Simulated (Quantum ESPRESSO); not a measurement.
# Ge2Mo under changes of volume

One of the cells (15.041 Å³/atom); the others are scaled copies at fixed shape and fractional positions:

```
CELL_PARAMETERS angstrom
-1.66010 1.66010 4.09319
1.66010 -1.66010 4.09319
1.66010 1.66010 -4.09319
ATOMIC_POSITIONS crystal
Mo 0.00000 0.00000 0.00000
Ge 0.33833 0.33833 0.00000
Ge 0.66167 0.66167 0.00000
```

The cell comes from a database or a generator and needn't be the stable form of this composition.

- Program: Quantum ESPRESSO 7.5
- Functional: r2SCAN
- Potentials or basis: SG15 PBE 1.2
- Cutoff: 952 eV
- Density cutoff: 3810 eV
- k mesh: 4 × 4 × 4
- Occupations: fermi-dirac, width 0.05 eV
- Spin: no spin polarisation

```tsv
volume (Å³/atom)	energy over the lowest point (meV/atom)	pressure (GPa)
14.138	20.09	9.8
14.439	5.93	5.2
14.740	0.00	1.1
15.041	1.39	-2.6
15.341	?	?
15.642	23.02	-8.8
15.943	41.90	-11.4
```

What does the run at 15.341 Å³/atom give?

Energy over the lowest point 9.30 meV/atom; pressure -5.9 GPa.

Worked out: A Birch-Murnaghan fit of order 3 (a polynomial in V^(-2/3)) to the other rows has its minimum at 14.83 Å³/atom with B0 = V·E''(V) = 186 GPa and B' = 4.7 at fixed shape and positions, which overstates the stiffness. It gives 9.29 meV/atom at 15.341 Å³/atom, against the run's 9.30, and -dE/dV = -5.8 GPa, against -5.9.

Energies are extrapolated to zero smearing.

Caveats: all runs use coarse meshes; the potentials were made for another functional, which shifts forces and pressure.

Time and hardware: 7 timed runs behind this (r2SCAN single point; inputs of 3 atoms) took 4.1 to 5.8 min of wall time each (median 4.3 min), on 2 MPI ranks of Intel Xeon Platinum 8259CL (Skylake/Cascade Lake). Launch command: `OMP_NUM_THREADS=1 mpirun -n 2 pw.x -nk 2 -in pw.in > pw.out`. The hosts were shared with other jobs, which can slow a run.
